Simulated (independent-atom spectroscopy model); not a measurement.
Photoelectron survey of TaTe₄

Material: TaTe₄, density 7.947 g/cm³ (from a cell in the Crystallography Open Database). Peak areas are calculated for a homogeneous solid (computed cross sections, dipole angular factors, TPP-2M paths, tabulated binding energies of the elements, no chemical shifts). The TPP-2M gap parameter is set to 0, which shortens the paths if the solid is an insulator. Listed are full shells bound by more than 14 eV, with kinetic energy above 150 eV and area above 1 % of the strongest (a doublet is listed only if both partners pass the cuts on binding and kinetic energy, and then whole if its stronger partner passes 1 %); Auger lines and the 2s levels of N, O and F are left out, and shallow levels are bands in real solids.

Conditions: photon energy 1253.6 eV, 45° between source and analyser.

```tsv
binding energy (eV)	assignment	relative intensity
21.6	Ta 4f7/2	11.4
23.5	Ta 4f5/2	8.9
32.7	Ta 5p3/2	1.3
40.4	Te 4d5/2	17.3
41.9	Te 4d3/2	11.9
42.2	Ta 5p1/2	0.55
103.3	Te 4p	20.1
169.4	Te 4s	5.3
226.4	Ta 4d5/2	14.9
237.9	Ta 4d3/2	10.2
400.9	Ta 4p3/2	6.5
463.4	Ta 4p1/2	2.4
563.4	Ta 4s	1.8
573.0	Te 3d5/2	100.0
583.4	Te 3d3/2	68.2
820.8	Te 3p3/2	33.6
870.8	Te 3p1/2	14.5
1006.0	Te 3s	7.2
```

Problem. How do the shares of the listed intensity compare with the atomic fractions?

Solution. Te: 82.8 % of the intensity, 80.0 % of the atoms; Ta: 17.2 % of the intensity, 20.0 % of the atoms. Subshell cross sections and mean free paths differ from peak to peak.
